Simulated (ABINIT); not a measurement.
Runs of ABINIT 10.8.3 (patched build) on InTe. Symmetry: I4/mcm, No. 140, tetragonal system. The conventional cell has a = 8.618 Å, b = 8.618 Å, c = 7.201 Å, α = 90.00°, β = 90.00°, γ = 90.00°. Te (site symmetry m2m) is surrounded by 2 In at 2.83 Å. Around In (site symmetry -42m) lie 4 Te at 2.83 Å. In (site symmetry 422) is surrounded by 2 In at 3.60 Å and 8 Te at 3.64 Å. The cell is a database's computed one.

```csv
task,level,potentials or basis,k mesh,cutoff (eV),fine-grid cutoff,mesh quality,gap on the mesh (eV),pressure (GPa),largest force (eV/Å)
band structure,LDA,JTH PAW LDA v2.0 sp,5 × 5 × 5,408,816.342 eV,not flagged,-,-2.6,0.08
single point,LDA,JTH PAW LDA v2.0,2 × 2 × 2,463,925.187 eV,coarse,-,-,(c)
single point,PBEsol,JTH PAW PBE v2.0,2 × 2 × 2,599,1197.3 eV,coarse,-,-1.7,(b)
single point,LDA,JTH PAW LDA v2.0,4 × 4 × 4,463,925.187 eV,not flagged,none,-,0.03
single point,PBEsol,JTH PAW PBE v2.0,3 × 3 × 3,599,1197.3 eV,not flagged,(a),-1.6,0.11
```

Alike in all rows: no spin polarisation; cell as given; smearing fermi-dirac 0.05 eV.

Fill in the values left out.

(a) 0.60; (b) 0.15; (c) 0.01.

Caveats: some runs use coarse meshes; spin-orbit coupling is left out, which moves the levels of the heavy elements (some runs); the PAW data sets were made with another functional, which shifts forces and pressure a little (some runs); this set keeps more shells in the core, which shifts pressures and gaps (some runs); an odd mesh through Γ misses points on the zone boundary, where band edges often lie (some runs).

A k mesh can miss the band edges, and the runs leave out spin-orbit coupling on In, Te.

A gap of «none» marks a metal or a gap under the smearing width.

The runs don't all hold the same shells in valence.

Runs at the PBE level aren't shown here.

Wall-clock times with 8 atoms in the input: LDA single point (2 runs), 31 s to 2.7 min each; PBEsol single point (2 runs), 77 s to 2.6 min each; LDA band structure, 13 min. They ran on one thread of Arm Neoverse V1. Launch command: `abinit run.abi > log 2>&1`. The times give a sense of scale, and aren't a controlled comparison. The hosts were shared with other jobs.
